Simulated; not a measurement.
**Se on an O site in Al2O3, calculated**

Level of theory: PBE, no spin polarisation, scalar-relativistic; plane waves to 420 eV (PAW set soft_2), k-mesh 2×2×2 shifted by half a step.

The relaxed host crystal (Kohn–Sham gap 5.85 eV):

```xyz
10
Lattice="2.4043 1.3881 4.3749 -2.4043 1.3881 4.3749 0.0000 -2.7762 4.3749" Properties=species:S:1:pos:R:3 pbc="T T T"
Al    0.0000    0.0000    1.9408
Al    0.0000    0.0000    4.6215
Al    0.0000    0.0000    8.5032
Al    0.0000    0.0000   11.1839
O     0.9321    1.3881    7.6561
O    -0.7361    1.5013    5.4686
O     0.7361   -1.5013    7.6561
O    -1.6682    0.1131    7.6561
O     1.6682   -0.1131    5.4686
O    -0.9321   -1.3881    5.4686
```

Supercell of 40 atoms, rows of the matrix [[-1,1,1],[1,-1,1],[1,1,-1]] times the cell vectors; Se on an O site at (0.944, 0.556, 0.250) in fractions of the cell above. Atoms are relaxed at the host's cell.

Distances from the Se atom (Å), by shell of the perfect crystal:

```csv
shell,perfect crystal,"relaxed, charge 0"
2 Al,1.87,2.14
2 Al,1.99,2.23
2 O,2.55,2.75
2 O,2.65,2.77
```

```json
{"charge": "0", "gap of the cell on the mesh (eV)": "5.51", "carriers": "none in the bands"}
```

On this mesh the host's own supercell has a gap of 6.95 eV.

Formation energy of the neutral defect: 9.18 eV, taking atoms from and to the elements' standard states (no corrections for gases), so it belongs to those chemical potentials alone.

Relaxed cell at charge 0:

```
Al2O3 Se_O charge 0
1.0
    -4.8086   -2.7762    4.3749
     4.8086   -2.7762    4.3749
     0.0000    5.5525    4.3749
Al Se O
16 1 23
Direct
  0.1399 0.1467 0.1618
  0.6477 0.6498 0.1441
  0.6506 0.1495 0.6446
  0.1311 0.6461 0.6422
  0.3502 0.3523 0.3559
  0.8533 0.8601 0.3382
  0.8505 0.3494 0.8554
  0.3539 0.8689 0.8578
  0.6912 0.6554 0.6233
  0.1397 0.1492 0.6415
  0.1479 0.6473 0.1439
  0.6454 0.1489 0.1527
  0.8508 0.8603 0.8585
  0.3446 0.3088 0.8767
  0.3527 0.8521 0.3561
  0.8511 0.3546 0.3473
  0.4194 0.5806 0.7500
  0.9025 0.0975 0.7500
  0.9018 0.5987 0.2483
  0.4013 0.0982 0.2517
  0.4005 0.2352 0.5977
  0.9093 0.7635 0.5846
  0.8999 0.2502 0.0997
  0.4028 0.7576 0.1037
  0.6040 0.7571 0.3954
  0.0927 0.2505 0.4028
  0.0899 0.7550 0.9052
  0.5993 0.2378 0.9083
  0.7622 0.4007 0.5917
  0.2450 0.9101 0.5948
  0.2429 0.3960 0.1046
  0.7495 0.9073 0.0972
  0.2424 0.5972 0.3963
  0.7498 0.1001 0.4003
  0.7648 0.5995 0.9023
  0.2365 0.0907 0.9154
  0.5936 0.4064 0.2500
  0.0958 0.9042 0.2500
  0.0885 0.3952 0.7494
  0.6048 0.9115 0.7506
```

Caveats: semilocal functionals make gaps too small, which shifts levels too; small supercell, so energies and levels can be off by tenths of an eV; the atoms kept the symmetry of the start, so a distorted state could lie lower.

Selenium is too large for the oxygen site. All four listed neighbour shells move outward, with the nearest Al atoms going from 1.87 and 1.99 Å to 2.14 and 2.23 Å. These Al–Se contacts are still shorter than usual Al–Se bonds, so the surrounding lattice keeps the impurity compressed. The nearest O atoms, at 2.75 Å and beyond, are too far away for normal Se–O bonds.

The formation energy of 9.18 eV probably reflects both this strain and the replacement of strong, strongly ionic Al–O bonds by weaker Al–Se ones. Oxygen-poor conditions would lower it.

Selenium has the same valence as oxygen, which fits the absence of carriers in the neutral cell. On the same mesh, the gap falls from 6.95 to 5.51 eV. This suggests filled Se 4p states above the O 2p valence band, since selenium is less electronegative, but the gap alone doesn't show which edge has moved. Whether the impurity traps holes remains open without charged states.

Time and hardware: 4 of the runs behind this (inputs of 10 to 40 atoms) needed 1.2 to 23 s of wall time each, on 8 threads of Arm Neoverse V2. Of these: PBE single point (40 atoms), 1.2 s; PBE cell relaxation (10 atoms), 3.4 s; PBE relaxation (40 atoms), 23 s. Launch command: `dft run input.yaml --threads 8 --pin off --max-ram 16384MiB --backend cpu --events-out ev --progress --plain --runs-dir out`. Each time covers all that its run computed. The machines were shared with other jobs. The program was a development build.
